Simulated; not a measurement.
# AlCl3 with a defect (In on an Al site): a single-point run

Wanted: field gradients for AlCl3 with a defect (In on an Al site).

Method: DFT, PBE, plane-wave PAW, default files, scalar-relativistic.

## Step 1: Starting point

It takes space group C2 (No. 5, monoclinic). Conventional cell: a = 11.912 Å, b = 20.621 Å, c = 7.227 Å, α = 90.00°, β = 123.98°, γ = 90.00°. In (site symmetry 2) has 6 Cl at 2.32 to 2.33 Å as nearest neighbours. Al (site symmetry 2) has 6 Cl at 2.32 to 2.33 Å as nearest neighbours. Al (site symmetry 1) is surrounded by 6 Cl at 2.32 to 2.33 Å. Cl (site symmetry 1) is surrounded by 2 Al at 2.33 Å. Only part of the 18 independent sites is listed.

Coordinates:

```xyz
32
Lattice="-1.9167 10.3105 5.9931 -1.9167 -10.3105 5.9931 7.8729 0.0000 -5.9931" Properties=species:S:1:pos:R:3 pbc="T T T"
In    2.9781   -3.4375    0.0000
Al    1.0614   -3.4375    5.9931
Al   -1.9167    1.7177    5.9931
Al   -1.9167   -8.5928    5.9931
Al    2.9781    3.4375    0.0000
Al    1.0614    3.4375    5.9931
Al   -1.9167    8.5928    5.9931
Al   -1.9167   -1.7177    5.9931
Cl    3.2062    0.0000    4.6656
Cl    5.1229    0.0000   -1.3275
Cl    0.2281   -5.1553    4.6656
Cl    0.2281    5.1553    4.6656
Cl    0.8333    0.0000    1.3275
Cl   -1.0834    0.0000    7.3206
Cl    3.8114    5.1553    1.3275
Cl    3.8114   -5.1553    1.3275
Cl    4.0482    1.8525    1.3219
Cl    4.0482   -8.4580    1.3219
Cl    1.0700   -3.3027    1.3219
Cl   -0.8467   -3.3027    7.3150
Cl   -0.0087    1.8525    4.6711
Cl   -0.0087   -8.4580    4.6711
Cl    4.8862   -3.3027   -1.3219
Cl    2.9694   -3.3027    4.6711
Cl   -0.0087   -1.8525    4.6711
Cl   -0.0087    8.4580    4.6711
Cl    2.9694    3.3027    4.6711
Cl    4.8862    3.3027   -1.3219
Cl    4.0482   -1.8525    1.3219
Cl    4.0482    8.4580    1.3219
Cl   -0.8467    3.3027    7.3150
Cl    1.0700    3.3027    1.3219
```

## Step 2: The calculation

Contents of input.yaml:

```yaml
crystal:
  lattice:
    - [-1.9167378987, 10.3105448398, 5.9930800443]
    - [-1.9167378987, -10.3105448398, 5.9930800443]
    - [7.8729464819, 0.0, -5.9930800443]
  atoms:
    - { symbol: In, position: [0.083300545, 0.416699455, 0.5] }
    - { symbol: Al, position: [0.583300545, 0.916699455, 0.5] }
    - { symbol: Al, position: [0.583300545, 0.416699455, 0.0] }
    - { symbol: Al, position: [0.083300545, 0.916699455, 0.0] }
    - { symbol: Al, position: [0.416699455, 0.083300545, 0.5] }
    - { symbol: Al, position: [0.916699455, 0.583300545, 0.5] }
    - { symbol: Al, position: [0.916699455, 0.083300545, 0.0] }
    - { symbol: Al, position: [0.416699455, 0.583300545, 0.0] }
    - { symbol: Cl, position: [0.78365288, 0.78365288, 0.7888121] }
    - { symbol: Cl, position: [0.28365288, 0.28365288, 0.7888121] }
    - { symbol: Cl, position: [0.28365288, 0.78365288, 0.2888121] }
    - { symbol: Cl, position: [0.78365288, 0.28365288, 0.2888121] }
    - { symbol: Cl, position: [0.21634712, 0.21634712, 0.2111879] }
    - { symbol: Cl, position: [0.71634712, 0.71634712, 0.2111879] }
    - { symbol: Cl, position: [0.71634712, 0.21634712, 0.7111879] }
    - { symbol: Cl, position: [0.21634712, 0.71634712, 0.7111879] }
    - { symbol: Cl, position: [0.57544268, 0.39576937, 0.75063512] }
    - { symbol: Cl, position: [0.07544268, 0.89576937, 0.75063512] }
    - { symbol: Cl, position: [0.07544268, 0.39576937, 0.25063512] }
    - { symbol: Cl, position: [0.57544268, 0.89576937, 0.25063512] }
    - { symbol: Cl, position: [0.60423063, 0.42455732, 0.24936488] }
    - { symbol: Cl, position: [0.10423063, 0.92455732, 0.24936488] }
    - { symbol: Cl, position: [0.10423063, 0.42455732, 0.74936488] }
    - { symbol: Cl, position: [0.60423063, 0.92455732, 0.74936488] }
    - { symbol: Cl, position: [0.42455732, 0.60423063, 0.24936488] }
    - { symbol: Cl, position: [0.92455732, 0.10423063, 0.24936488] }
    - { symbol: Cl, position: [0.92455732, 0.60423063, 0.74936488] }
    - { symbol: Cl, position: [0.42455732, 0.10423063, 0.74936488] }
    - { symbol: Cl, position: [0.39576937, 0.57544268, 0.75063512] }
    - { symbol: Cl, position: [0.89576937, 0.07544268, 0.75063512] }
    - { symbol: Cl, position: [0.89576937, 0.57544268, 0.25063512] }
    - { symbol: Cl, position: [0.39576937, 0.07544268, 0.25063512] }
kpoints:
  mp_grid: { grid: [3, 3, 3] }
scf:
  occupations: { method: fermi_dirac, width: 0.01 }
  max_iter: 60
hamiltonian:
  xc: pbe
  pseudopotentials: { kind: paw }
output:
  forces: true
  stress: true
  populationss: true
  efg:
    quadrupole_moments_barn: { In: 0.772, Al: 0.1466, Cl: -0.08112 }
    contact_densities: true
```

Launch:

```sh
$ dft run input.yaml --threads 1 --pin off --max-ram 3072MiB --backend cpu --events-out ev --progress --plain --runs-dir out
```

What it wrote:

```text
Error: YAML parse error: error: line 50 column 3: unknown field `populationss`, expected one of write_density, write_potential, write_potential_components, volumetric_format, write_bands, fatbands, populations, hubbard, elf, band_densities, bader, dos, optics, efg, charged_corrections, wannier, polarization, topological_invariants, transmission, current_voltage, crpa, pair_interaction, rpa_energy, embedding, core_levels, xc_energy_on_converged_density, boltztrap, local_orbitals, orbitals, eigenstates, states_by_energy, atomic_orbital_hamiltonian, active_space, given_orbital_levels, support_matrices, forces, stress, cutoff_correction, eigenvalues, band_residual_tolerance, publish_guard_bands
  --> <input>:50:3
   |
48 |   forces: true
49 |   stress: true
50 |   populationss: true
   |   ^ unknown field `populationss`, expected one of write_density, write_potential, write_potential_components, volumetric_format, write_bands, fatbands, populations, hubbard, elf, band_densities, bader, dos, optics, efg, charged_corrections, wannier, polarization, topological_invariants, transmission, current_voltage, crpa, pair_interaction, rpa_energy, embedding, core_levels, xc_energy_on_converged_density, boltztrap, local_orbitals, orbitals, eigenstates, states_by_energy, atomic_orbital_hamiltonian, active_space, given_orbital_levels, support_matrices, forces, stress, cutoff_correction, eigenvalues, band_residual_tolerance, publish_guard_bands
51 |   efg:
52 |     quadrupole_moments_barn: { In: 0.772, Al: 0.1466, Cl: -0.08112 …
   |
```

It took 0.01 s on 1 thread, shared host; peak memory 0.09 GiB.

## Step 3: What went wrong

The program refused the input before any cycle. The line that matters: «line 50 column 3: unknown field `populationss`, expected one of write_density, write_potential, write_potential_components, volumetric_format, ...»

Look at the input: output.populationss is true. One keyword is written wrongly, so the input can't be read.

Remedy: spell the key as the program lists it.

## Step 4: Again, with the input mended

Other changes include scf.max_iter.

Changes to input.yaml since step 2:

```diff
@@ -42,3 +42,2 @@
   occupations: { method: fermi_dirac, width: 0.01 }
-  max_iter: 60
 hamiltonian:
@@ -49,3 +48,3 @@
   stress: true
-  populationss: true
+  populations: true
   efg:
```

Launch:

```sh
$ dft run input.yaml --threads 1 --pin off --max-ram 3072MiB --backend cpu --events-out ev --progress --plain --runs-dir out
```

Excerpt of the output:

```text
[...]
Basis set: ecut = 420 eV, 14343 PW (Γ), exchange–correlation on 162×162×144 points (8 copies of the dense FFT grid, shifted against one another)
[...]
k-points: 10 of 27 (time reversal used)
[...]
SCF iter   1: F=—  HF=-35313.225614 eV  |F-HF|=—  |Δ(HF+E_count)|=         —  Δρ=1.02e-3  dr2=5.60e-3  ethr=1.77e-3  ⟨swp⟩=9.8  Hψ=7023  notcnv=0  defer=105
preconditioner: auto → Resta (q_TF=auto, 2.199 Å⁻¹)  ε∞=3.2  [insulator: Δε(μ)=5.243 eV  Ē_g=12.972 eV  σ=0.010 eV  W_gap=1.00  n_scr=140 (ndim 8)  ℏωp=19.5 eV  f_vac=0.060  D(μ)=0.00/eV (n_scr^D=0)  ε∞_Penn≈3.2]
SCF iter   2: F=—  HF=-35313.225997 eV  |F-HF|=—  |Δ(HF+E_count)|=   3.83e-4  Δρ=6.05e-4  dr2=2.96e-3  ethr=2.77e-6  ⟨swp⟩=3.0  Hψ=2685  notcnv=0  defer=240
[...]
SCF iter   7: F=—  HF=-35313.226269 eV  |F-HF|=—  |Δ(HF+E_count)|=   2.51e-7  Δρ=5.13e-6  dr2=3.09e-7  ethr=6.23e-10  ⟨swp⟩=2.0  Hψ=1619  notcnv=0  defer=240
SCF iter   8: F=-35313.226269 eV  HF=-35313.226269 eV  |F-HF|=5.12e-9  |Δ(HF+E_count)|=   5.83e-8  Δρ=9.01e-7  dr2=8.06e-9  ethr=4.95e-11  ⟨swp⟩=16.7  Hψ=8115  notcnv=0
[...]
SCF converged after 8 iterations
Free energy (F): -35313.226269 eV
[...]
E sigma→0 (E₀):  -35313.226269 eV
Fermi energy:    4.590039 eV
[...]
  P = ⅓ Tr σ = 4.5828 GPa (45.828 kbar)
[...]
```

It took 79 s on 1 thread of an x86-64 CPU, shared host; peak memory 1.5 GiB.

The printed gradients, by site: 13 of 16, those nearest the defect, the farthest of each element and the two largest gradients.

```csv
site,atoms,distance from the defect (Å),V_zz (10²¹ V/m²),η,C_Q (MHz)
In,1,0.00,0.57,0.05,10.7 (¹¹⁵In)
Cl19,"19, 23, 26, 29",2.32,-11.16,0.72,21.9 (³⁵Cl)
Cl12,"12, 16",2.33,-11.18,0.71,21.9 (³⁵Cl)
Al6,6,3.44,0.098,0.60,0.347 (²⁷Al)
Al7,"7, 8",3.44,0.097,0.62,0.344 (²⁷Al)
Cl27,"27, 31",4.26,-12.10,0.65,23.7 (³⁵Cl)
Cl20,"20, 24",4.26,-12.09,0.65,23.7 (³⁵Cl)
Cl10,"10, 13",4.26,-12.12,0.64,23.8 (³⁵Cl)
Cl18,"18, 21",5.30,-12.21,0.64,23.9 (³⁵Cl)
Cl9,"9, 14",5.30,-12.23,0.63,24.0 (³⁵Cl)
Cl25,"25, 30",5.30,-12.22,0.64,24.0 (³⁵Cl)
Cl11,"11, 15",5.56,-12.13,0.64,23.8 (³⁵Cl)
Al5,5,6.88,0.067,0.00,0.239 (²⁷Al)
```

Conventions: |V_zz| ≥ |V_yy| ≥ |V_xx|, η = (V_xx − V_yy)/V_zz, C_Q = eQV_zz/h. Nuclear quadrupole moments: year-2017 set (Pyykkö).

## Step 5: Results

| quantity | value |
| --- | --- |
| first try | refused |
| cause | a misspelt key |
| second try | converged, 8 SCF cycles |
| energy (zero set by the potentials) | -35313.2263 eV |
| pressure | 4.58 GPa |
| gap on the mesh | 5.27 eV |
| largest force | 2.764 eV/Å |
| largest V_zz in size | 12.23 × 10²¹ V/m² at Cl9 |

In words: The second try converges in 8 SCF cycles. The largest force in the second run is 2.764 eV/Å, so the atoms are not at their relaxed places.

The gaps are Kohn-Sham values of a semilocal functional, not quasiparticle or optical gaps. Such gaps usually fall short of the measured ones.
